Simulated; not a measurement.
**CuCl: the effect of Hubbard term**

The system is CuCl.

```
Cu Cl
1.0
     3.91000    0.00000    0.00000
    -1.95500    3.38616    0.00000
     0.00000    0.00000    6.42000
Cu Cl
2 2
Direct
  0.66667 0.33333 0.50000
  0.33333 0.66667 0.00000
  0.66667 0.33333 0.88500
  0.33333 0.66667 0.38500
```

Alike in all runs:

* Program: an electronic-structure code
* Task: density of states
* Functional: PBEsol
* Potentials or basis: all-electron LAPW, scalar-relativistic
* Cutoff: 256 eV (chosen from the basis error)
* Basis error allowed: 0.002 eV/atom
* k mesh: 8 × 8 × 4
* Occupations: fermi-dirac, width 0.05 eV
* Spin: no spin polarisation

```csv
Hubbard term,gap on the mesh (eV),pressure (GPa),largest force (eV/Å)
none,0.34,-5.9,0.02
Cu d U = 2 eV,0.93,-5.3,0.05
Cu d U = 4 eV,?,?,?
Cu d U = 6 eV,1.94,-4.2,0.09
Cu d U = 8 eV,2.32,-3.8,0.11
```

What does the run with Hubbard term Cu d U = 4 eV give?

gap on the mesh 1.48 eV; pressure -4.7 GPa; largest force 0.07 eV/Å.

Worked out: A parabola through the other rows of the gap on the mesh, of slope 0.249 eV per eV there, gives 1.47 eV, against the run's 1.48. A straight line through the other rows of the pressure, of slope 0.265 GPa per eV, gives -4.8 GPa, against the run's -4.7. A straight line through the other rows of the largest force, of slope 0.011 eV/Å per eV, gives 0.07 eV/Å, against the run's 0.07.

Caveats: the density of states is complete only up to the lowest level of the last band computed; U is the effective U less J, on atomic orbitals that reach past the spheres (some runs).

Time and hardware: 5 timed runs behind this (inputs of 4 atoms) took 12 to 14 s of wall time each (median 12 s), on 2 threads of Intel Xeon 6975P-C (Granite Rapids). Launch command: `dft run input.yaml --threads 2 --pin off --max-ram 8192MiB --backend cpu --events-out ev --progress --plain --runs-dir out`. The hosts were shared, so the times are rough. The program was a development build.
